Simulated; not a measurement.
YbSi2Ru2:

```
Yb Ru Si
1.0
    -2.06805    2.06805    4.73475
     2.06805   -2.06805    4.73475
     2.06805    2.06805   -4.73475
Yb Ru Si
1 2 2
Direct
  0.00000 0.00000 0.00000
  0.25000 0.75000 0.50000
  0.75000 0.25000 0.50000
  0.62500 0.62500 0.00000
  0.37500 0.37500 0.00000
```

| Quantity | Value |
| --- | --- |
| Program | unnamed code |
| Task | single point |
| Functional | PBE |
| Potentials or basis | built-in PAW |
| Cutoff | 420 eV (not typed: the program's choice for these potentials) |
| k mesh | 9 × 9 × 9 |
| Occupations | fermi-dirac, width 0.05 eV |
| Spin | collinear spin, ferromagnetic start |
| Starting moments | [1.0, 1.0, 1.0, 0.0, 0.0] μB |

On this cell: pressure 3.9 GPa; largest force 0.922 eV/Å; net moment 0.09 μB per cell; site moments Yb +0.09; Ru +0.00; Si -0.00 μB; band gap on the k mesh none (metal or under the smearing width).

The same run follows on a disturbed copy (atoms moved at random, drawn with an rms of 0.05 Å):

```xyz
5
Lattice="-2.0680 2.0680 4.7348 2.0680 -2.0680 4.7348 2.0680 2.0680 -4.7348" Properties=species:S:1:pos:R:3 pbc="T T T"
Yb    0.0245   -0.0011   -0.0257
Ru    2.0684    0.0201    2.3753
Ru   -0.0453    2.0557    2.4057
Si    0.0362    0.0244    5.9316
Si   -0.0063    0.0198    3.5928
```

Problem. What changes?

Solution. The energy (extrapolated to zero smearing) moves by +17.3 meV/atom; pressure 3.9 GPa; largest force 1.327 eV/Å; net moment 0.07 μB per cell; site moments Yb +0.07; Ru +0.00; Si -0.00 μB; band gap on the k mesh none (metal or under the smearing width).

Forces in eV/Å, atoms in the order of the input:
```
Yb  -0.101  0.091  0.250
Ru  -0.234 -0.117  0.132
Ru   1.014  0.473 -0.196
Si  -0.771 -0.103  1.075
Si   0.093 -0.343 -1.262
```

Stress tensor (GPa, compression positive):
```
 2.19  0.03  1.52
 0.03  2.96 -0.49
 1.52 -0.49  6.64
```

Caveats: spin-orbit coupling is left out, which moves the levels of the heavy elements; the cell's inner coordinates are idealised or old, which leaves forces on the atoms; without U or exact exchange the f levels are misplaced, which can close gaps and shift moments and volumes; the starting moments weren't kept.

Of two timed runs behind this (PBE single point; inputs of 5 atoms), the shorter took 33 s of wall time and the longer 5.1 min, on 2 threads of Arm Neoverse V2. Launch command: `dft run input.yaml --threads 2 --pin off --max-ram 5120MiB --backend cpu --events-out ev --progress --plain --runs-dir out`. The hosts were shared with other jobs. The program was a development build.
